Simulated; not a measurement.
# CrSBr (Pmmn): a series of runs, part 2 of 2

Earlier steps stand in the parts before.

## 3. Band structure, revPBE, collinear spin, ferromagnetic start

input.yaml

```yaml
crystal:
  lattice:
    - [3.54045614, 0.0, 0.0]
    - [0.0, 4.75547185, 0.0]
    - [0.0, 0.0, 8.39404235]
  atoms:
    - { symbol: Br, position: [0.5, 0.5, 0.33404214] }
    - { symbol: Br, position: [0.0, 0.0, 0.66595786] }
    - { symbol: Cr, position: [0.0, 0.5, 0.1212566], spin: 3.0 }
    - { symbol: Cr, position: [0.5, 0.0, 0.8787434], spin: 3.0 }
    - { symbol: S, position: [0.0, 0.0, 0.07049857] }
    - { symbol: S, position: [0.5, 0.5, 0.92950143] }
hamiltonian:
  xc: revpbe
  pseudopotentials: { kind: paw }
magnetization:
  spin_polarized: true
kpoints:
  mp_grid: { grid: [8, 6, 3] }
  band_path:
    path:
      - [[0.0, 0.0, 0.0], [0.5, 0.0, 0.0], [0.5, 0.5, 0.0], [0.0, 0.5, 0.0], [0.0, 0.0, 0.0], [0.0, 0.0, 0.5], [0.5, 0.0, 0.5], [0.5, 0.5, 0.5], [0.0, 0.5, 0.5], [0.0, 0.0, 0.5]]
      - [[0.0, 0.5, 0.0], [0.0, 0.5, 0.5]]
      - [[0.5, 0.0, 0.5], [0.5, 0.0, 0.0]]
      - [[0.5, 0.5, 0.0], [0.5, 0.5, 0.5]]
    npoints: 14
scf:
  occupations: { method: fermi_dirac, width: 0.05 }
  n_extra_bands: 15
output:
  forces: true
  stress: true
  eigenvalues: true
  fatbands: true
```

Potentials or basis: built-in PAW.

The run is started by

```
dft run input.yaml --threads 2 --pin off --max-ram 5632MiB --backend cpu --events-out ev --progress --plain --runs-dir out
```

What it wrote:

```text
Warning: RAYON_NUM_THREADS=2 ignored (pool sized by the plan → 2); use --threads N
scf.n_extra_bands = 15 over 27 filled bands (N_el = 54.0): the run solves 42 bands
Engine: dft, x86_64-unknown-linux-gnu
Pseudopotentials: kind: paw
Pseudopotential: Br, paw, valence charge 7, recommended cutoff 420 eV (normal), Br.paw
Pseudopotential: Cr, paw, valence charge 14, recommended cutoff 420 eV (normal), Cr.paw
Pseudopotential: S, paw, valence charge 6, recommended cutoff 420 eV (normal), S.paw
Functional definition: revPBE
  parameter kappa = 1.245
  parameter beta = 0.06672455060314922
  exchange = pbe_x(kappa = kappa, mu = beta*pi^2/3)
  correlation = pbe_c(beta = beta)
Crystal: 6 atoms, lattice volume = 141.327 Å³
[... 64 lines left out ...]
  E_ewald      = -2671.250551
  E_core_change = -0.213170  (= ΣΔE_core)
  E_smearing   = -0.000331  (= −TS)
  E_closure    = 0.000000  (closes the sum)
  Σ components = -14151.109621   (vs F -14151.109621, Δ=0.00e0)
--- Forces (eV/Å), atoms counted from 1 ---
  atom   1  Br     0.00000000     0.00000000     0.12155222
  atom   2  Br     0.00000000     0.00000000    -0.12155222
  atom   3  Cr     0.00000000     0.00000000    -0.03774617
  atom   4  Cr     0.00000000     0.00000000     0.03774617
  atom   5  S      0.00000000     0.00000000    -0.06673442
  atom   6  S      0.00000000     0.00000000     0.06673442
  max |Σ_I F_I| component: 2.78e-17 eV/Å
--- Stress (GPa, compression-positive) ---
        2.141731       0.000000       0.000000
        0.000000       1.634243       0.000000
        0.000000       0.000000       2.132326
  P = ⅓ Tr σ = 1.9694 GPa (19.694 kbar)
--- Band table (eV; the first three rows and the last of 80) ---
  k-point 0 ↑: bands = ["-67.2418", "-67.2406", "-38.5830", "-38.5727", "-38.5488", "-38.5411", "-38.5151", "-38.5102", "-9.2952", "-8.9983", "-7.9237", "-6.2995", "0.2575", "0.7210", "1.3458", "1.9966", "2.6185", "2.7844", "2.9024", "2.9391", "3.5133", "4.0253", "4.0604", "4.3073", "4.5188", "4.5430", "4.7180", "4.9634", "5.4096", "5.4933", "6.1942", "6.2407", "7.5234", "7.6496", "10.6434", "10.6677", "12.5537", "13.1196", "13.2716", "13.6931", "14.3771", "15.2232"]
  k-point 1 ↑: bands = ["-67.2418", "-67.2406", "-38.5830", "-38.5727", "-38.5488", "-38.5411", "-38.5151", "-38.5102", "-9.2316", "-9.0820", "-7.9010", "-6.2994", "0.2594", "0.5783", "1.5525", "2.0021", "2.5852", "2.6632", "3.0419", "3.1037", "3.5840", "3.7675", "4.0253", "4.3388", "4.5181", "4.5430", "4.6299", "4.8952", "5.2380", "5.6557", "6.1098", "6.3162", "7.5726", "7.6352", "10.8249", "11.3393", "12.4575", "12.7632", "13.3275", "13.4055", "14.0500", "14.8790"]
  k-point 2 ↑: bands = ["-67.2417", "-67.2406", "-38.5827", "-38.5739", "-38.5479", "-38.5414", "-38.5148", "-38.5106", "-9.2556", "-9.0027", "-7.8288", "-6.4020", "0.0165", "0.9981", "1.2352", "2.0123", "2.5525", "2.7066", "2.7682", "2.9769", "3.5072", "3.8996", "3.9065", "4.0298", "4.4239", "4.6464", "4.8615", "5.0640", "5.0671", "5.1260", "6.6699", "7.2308", "7.5689", "7.7031", "10.9572", "11.0555", "12.5400", "12.7715", "12.8008", "13.8480", "14.6109", "15.0758"]
  k-point 39 ↓: bands = ["-64.2328", "-64.2328", "-35.6056", "-35.6056", "-35.5810", "-35.5810", "-35.5371", "-35.5371", "-8.6770", "-8.6770", "-6.7565", "-6.7565", "0.0409", "0.0409", "1.6288", "1.6288", "2.3455", "2.3455", "2.7838", "2.7838", "3.0339", "3.0339", "3.8744", "3.8744", "7.4498", "7.4498", "7.9577", "7.9577", "8.0731", "8.0731", "9.0716", "9.0716", "9.2477", "9.2477", "12.3413", "12.3413", "13.1720", "13.1720", "14.1183", "14.1183", "14.7170", "14.7170"]
```

bands.tsv:

```text
[... 199 lines left out ...]
```

Run time: 33 s. Hardware: 2 threads of Intel Xeon Platinum 8488C (Sapphire Rapids), shared host; peak memory 1.1 GiB.

What came out:

| Property | Result |
| --- | --- |
| Free energy | -14151.1096 eV |
| Pressure | 2.0 GPa |
| Largest force | 0.122 eV/Å |
| Band gap on the k mesh | 0.45 eV, direct |
| Band gap along the path | 0.41 eV, direct |
| Net moment | 6.00 μB per cell |
| Absolute moment | 6.70 μB per cell |
| Site moments | Br +0.00; Cr +2.72; S -0.11 μB |

Forces in eV/Å, atoms in the order of the input:
```
Br   0.000  0.000  0.122
Br   0.000  0.000 -0.122
Cr   0.000  0.000 -0.038
Cr   0.000  0.000  0.038
S    0.000  0.000 -0.067
S    0.000  0.000  0.067
```

Stress tensor (GPa, compression positive):
```
2.14 0.00 0.00
0.00 1.63 0.00
0.00 0.00 2.13
```

Levels at the corners of the path, in eV from the valence-band top:
Spin up:
| point | band 26 | band 27 | band 28 | band 29 | band 30 | band 31 | band 32 | band 33 | band 34 | band 35 |
| --- | --- | --- | --- | --- | --- | --- | --- | --- | --- | --- |
| Γ | -1.14 | -0.97 | -0.72 | -0.28 | -0.19 | 0.51 | 0.55 | 1.84 | 1.96 | 4.96 |
| X | -1.06 | -0.90 | -0.90 | -0.56 | -0.56 | 0.44 | 0.44 | 1.82 | 1.82 | 5.23 |
| S | -1.10 | -0.89 | -0.89 | -0.57 | -0.57 | 1.97 | 1.97 | 2.43 | 2.43 | 5.91 |
| Y | -1.19 | -0.60 | -0.60 | -0.49 | -0.49 | 2.11 | 2.11 | 2.39 | 2.39 | 5.53 |
| Γ | -1.14 | -0.97 | -0.72 | -0.28 | -0.19 | 0.51 | 0.55 | 1.84 | 1.96 | 4.96 |
| Z | -1.14 | -1.08 | -0.81 | -0.48 | 0.00 | 0.41 | 0.64 | 1.91 | 1.93 | 5.20 |
| U | -1.09 | -0.90 | -0.90 | -0.54 | -0.54 | 0.45 | 0.45 | 1.82 | 1.82 | 5.82 |
| R | -1.11 | -0.90 | -0.90 | -0.62 | -0.62 | 1.88 | 1.88 | 2.36 | 2.36 | 6.56 |
| T | -1.12 | -0.60 | -0.60 | -0.59 | -0.59 | 2.10 | 2.10 | 2.32 | 2.32 | 5.98 |
| Z | -1.14 | -1.08 | -0.81 | -0.48 | 0.00 | 0.41 | 0.64 | 1.91 | 1.93 | 5.20 |
| Y | -1.19 | -0.60 | -0.60 | -0.49 | -0.49 | 2.11 | 2.11 | 2.39 | 2.39 | 5.53 |
| T | -1.12 | -0.60 | -0.60 | -0.59 | -0.59 | 2.10 | 2.10 | 2.32 | 2.32 | 5.98 |
| U | -1.09 | -0.90 | -0.90 | -0.54 | -0.54 | 0.45 | 0.45 | 1.82 | 1.82 | 5.82 |
| X | -1.06 | -0.90 | -0.90 | -0.56 | -0.56 | 0.44 | 0.44 | 1.82 | 1.82 | 5.23 |
| S | -1.10 | -0.89 | -0.89 | -0.57 | -0.57 | 1.97 | 1.97 | 2.43 | 2.43 | 5.91 |
| R | -1.11 | -0.90 | -0.90 | -0.62 | -0.62 | 1.88 | 1.88 | 2.36 | 2.36 | 6.56 |
Spin down:
```csv
point,band 22,band 23,band 24,band 25,band 26,band 27
Γ,-1.25,-0.75,-0.69,1.28,1.35,1.38
X,-2.10,-1.82,-1.82,1.53,1.53,1.85
S,-2.58,-1.88,-1.88,1.79,1.79,2.32
Y,-1.73,-1.65,-1.65,1.33,1.33,2.08
Γ,-1.25,-0.75,-0.69,1.28,1.35,1.38
Z,-1.86,-0.84,-0.75,1.33,1.35,1.37
U,-2.11,-1.82,-1.82,1.57,1.57,1.87
R,-2.68,-1.79,-1.79,1.75,1.75,2.26
T,-1.72,-1.15,-1.15,1.32,1.32,2.07
Z,-1.86,-0.84,-0.75,1.33,1.35,1.37
Y,-1.73,-1.65,-1.65,1.33,1.33,2.08
T,-1.72,-1.15,-1.15,1.32,1.32,2.07
U,-2.11,-1.82,-1.82,1.57,1.57,1.87
X,-2.10,-1.82,-1.82,1.53,1.53,1.85
S,-2.58,-1.88,-1.88,1.79,1.79,2.32
R,-2.68,-1.79,-1.79,1.75,1.75,2.26
```

Caveat: only a ferromagnetic start was run, and an antiferromagnetic order may lie lower in energy; the PAW data sets come from PBE, with cores solved anew for the run's functional, which leaves a small shift of forces and pressure.

## 4. Comparison with measurements

Step 2. A measured gap of CrSBr is 1.5 eV (quoted in “Large Exciton Binding Energy in the Bulk van der Waals Magnet CrSBr”, 2024, arxiv:2403.13897); the calculated 0.42 eV misses it by -1.08 eV. So large a miss can be the level of theory's own, or it may mean another phase, state or a wrong row. Spin-orbit coupling on Br is left out. The value is that of RPBE, without temperature or zero-point motion. Semilocal functionals fall short of measured gaps as a rule. The run's magnetic order (collinear spin, ferromagnetic start) needn't be the measured crystal's. The cell is a database's relaxed one, not the measured one, which moves gaps too.

Step 3. A measured gap of CrSBr is 1.5 eV (quoted in “Large Exciton Binding Energy in the Bulk van der Waals Magnet CrSBr”, 2024, arxiv:2403.13897); the calculated 0.41 eV misses it by -1.09 eV. So large a miss can be the level of theory's own, or it may mean another phase, state or a wrong row. Spin-orbit coupling on Br is left out. The value is that of revPBE, without temperature or zero-point motion. Semilocal functionals fall short of measured gaps as a rule. The run's magnetic order (collinear spin, ferromagnetic start) needn't be the measured crystal's. The cell is a database's relaxed one, not the measured one, which moves gaps too.
